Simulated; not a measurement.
## In$_{2}$HgSe$_{4}$, a database entry at a rescaled volume

```
CELL_PARAMETERS angstrom
0.00000 5.74061 0.00000
5.74061 0.00000 0.00000
2.87030 2.87030 -5.87605
ATOMIC_POSITIONS crystal
Se 0.36700 0.40700 0.72600
Se 0.59300 0.09300 0.27400
Se 0.90700 0.86700 0.72600
Se 0.13300 0.63300 0.27400
Hg 0.00000 0.00000 0.00000
In 0.75000 0.25000 0.50000
In 0.50000 0.50000 0.00000
```

Level: PBE, no spin polarisation; 420 eV; 5×5×5 Γ-centred mesh; fermi-dirac occupations (width 0.1 eV); the program, fixed geometry.

**Forces.** The largest is on Se2 (and as large on other atoms): 0.66 eV/Å, components (-0.13, -0.61, -0.22). It makes 120° with the line to a nearest neighbour, In6 at 2.56 Å.
**Band edges.** Within 0.7 eV of the edges, the states project mainly on Se p (89 %) below the gap and on Se p (39 %), In s (28 %) and Hg s (15 %) above it.
**Formation energy.** -0.42 eV an atom against the elements' usual phases (free molecules for gases, crystals otherwise, with no correction for O₂ or N₂), so it is bound against them; other compounds may still compete. Relaxing would lower it.
**Contacts.** Se–In at 2.56 Å: least valence density 0.45 e/Å³ and ELF 0.39 there. Se–Hg at 2.60 Å: least valence density 0.46 e/Å³ and ELF 0.34 there. These are pseudo-fields; inside the PAW spheres they differ from the all-electron ones.
**Charges.** Bader charges in e: In +1.02, Hg +0.32, Se -0.59. In the mean In gives up most and Se takes most.
**Stress.** The pressure is 5.3 GPa (compression positive), so with the atoms held at these fractions the cell would first expand.
**Electronic structure.** The gap is 0.68 eV, direct at the points sampled. A semilocal functional usually gives too small a gap.

Origin: a database entry at a rescaled volume. Caveats: no spin-orbit coupling, which can shift this gap by tenths of an eV.

The run behind this (7 atoms in its input) needed 2.1 min on one thread (processor not recorded). The program was a development build.
